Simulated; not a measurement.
**InGaP2: the effect of functional**

The system is InGaP2.

```
CELL_PARAMETERS angstrom
2.04080 1.17826 6.67828
-2.04080 1.17826 6.67828
0.00000 -2.35651 6.67828
ATOMIC_POSITIONS crystal
In 0.49975 0.49975 0.49975
Ga 0.99978 0.99978 0.99978
P 0.37004 0.37004 0.37004
P 0.88043 0.88043 0.88043
```

The cell comes from a database or a generator and needn't be the stable form of this composition.

The cell isn't the ideal one: volume scaled by 1.02.

Alike in all runs:

| Property | Result |
| --- | --- |
| Program | unnamed code |
| Task | single point |
| Potentials or basis | all-electron LAPW, scalar-relativistic |
| Cutoff | 245 eV (chosen from the basis error) |
| Basis error allowed | 0.002 eV/atom |
| k mesh | 8 × 8 × 8 |
| Occupations | fermi-dirac, width 0.05 eV |
| Spin | no spin polarisation |

```tsv
functional	gap on the mesh (eV)	pressure (GPa)	largest force (eV/Å)
LDA	?	?	?
PBEsol	0.38	-3.8	0.07
r2SCAN	0.83	-3.2	0.07
```

What does the run with functional LDA give?

gap on the mesh 0.25 eV; pressure -5.5 GPa; largest force 0.08 eV/Å.

Caveats: spin-orbit coupling is left out, which moves the levels of the heavy elements.

A k mesh can miss the band edges.

Runs at the PBE level aren't shown here.

Wall time of the runs with 4 atoms in the input: LDA single point, 55 s; PBEsol single point, 58 s; r2SCAN single point, 63 s. They ran on 2 threads of Intel Xeon at 2.7 GHz. Each time covers all that its run computed. The hosts were shared with other jobs. The program was a development build.
